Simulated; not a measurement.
The calculation used DFT PBE, scalar-relativistic, plane waves, PAW. Settings: cutoff 420 eV, Γ-centred meshes spaced at most about 0.3 Å⁻¹, and about 0.25 Å⁻¹ or finer for metals (2π included), Gaussian smearing. No spin polarisation in the final relaxations.

All energies are static (0 K, no zero-point motion). Lower structures may exist.

Task: Order these relaxed structures of AlGaAs2 by energy, lowest first, with the energy over the lowest of them.
A.

```
Al Ga As
1.0
     5.20532    0.00000    0.00000
     0.00000   10.66817    0.00000
     0.00000    0.00000    2.77308
Al Ga As
2 2 4
Direct
  0.25000 0.00000 0.24774
  0.75000 0.00000 0.75226
  0.25000 0.50000 0.24690
  0.75000 0.50000 0.75310
  0.75000 0.75353 0.90888
  0.25000 0.75353 0.09112
  0.25000 0.24647 0.09112
  0.75000 0.24647 0.90888
```

B.

```
Al Ga As
1.0
     2.85404    0.00000    0.00000
    -1.42702    2.47167    0.00000
     0.00000    0.00000   10.74678
Al Ga As
1 1 2
Direct
  0.00000 0.00000 0.50000
  0.00000 0.00000 0.00000
  0.00000 0.00000 0.74763
  0.00000 0.00000 0.25237
```

C.

```
Al Ga As
1.0
     3.89160    0.00000    0.00000
     0.00000    4.99674    0.00000
    -3.41207    0.00000   10.65763
Al Ga As
2 2 4
Direct
  0.07861 0.25096 0.77649
  0.07861 0.74904 0.27649
  0.92088 0.79421 0.85135
  0.92088 0.20579 0.35135
  0.49992 0.48226 0.67349
  0.49992 0.51774 0.17349
  0.50323 0.53299 0.94907
  0.50323 0.46701 0.44907
```

D.

```
Al Ga As
1.0
     2.02864    1.17124    6.62181
    -2.02864    1.17124    6.62181
     0.00000   -2.34247    6.62181
Al Ga As
1 1 2
Cartesian
  0.0000 0.0000 0.0052
  0.0000 0.0000 9.9300
  0.0000 0.0000 17.3887
  0.0000 0.0000 7.4406
```

Result: D (0 meV/atom), C (442 meV/atom), A (468 meV/atom), B (505 meV/atom). Forms: D Al and Ga ordered on zinc blende sites, R3m; C Pc; A Pmma; B P6/mmm. Counting As atoms around Al and Ga (those within 1.25 times the shortest such distance or 1.15 times the sum of covalent radii): D has Al 4, Ga 4; C has Al 3, Ga 3; A has Al 2, Ga 2; B has Al 2, Ga 2. C holds As–As pairs (shortest 2.52 Å) (bonds between like non-metal atoms; other contacts aren't counted).

The R3m cell at 23.6 Å³/atom was relaxed from a Materials Project cell. Cells relaxed within their symmetry can be saddle points. The Pmma cell of AlGaAs2 came from shaking the P6/mmm one. Some types were kept out of the candidates beforehand, so the set may lack a known form.

Cost: 4 of the runs behind this (PBE cell relaxation; inputs of 4 to 8 atoms) needed 40 s to 4.3 min of wall time each, on one thread of Intel Xeon Platinum 8559C (Emerald Rapids). Launch command: `dft run input.yaml --threads 1 --pin off --max-ram 2560MiB --backend cpu --events-out ev --progress --plain --runs-dir out`. The hosts were shared, so the times are rough. The program was a development build.
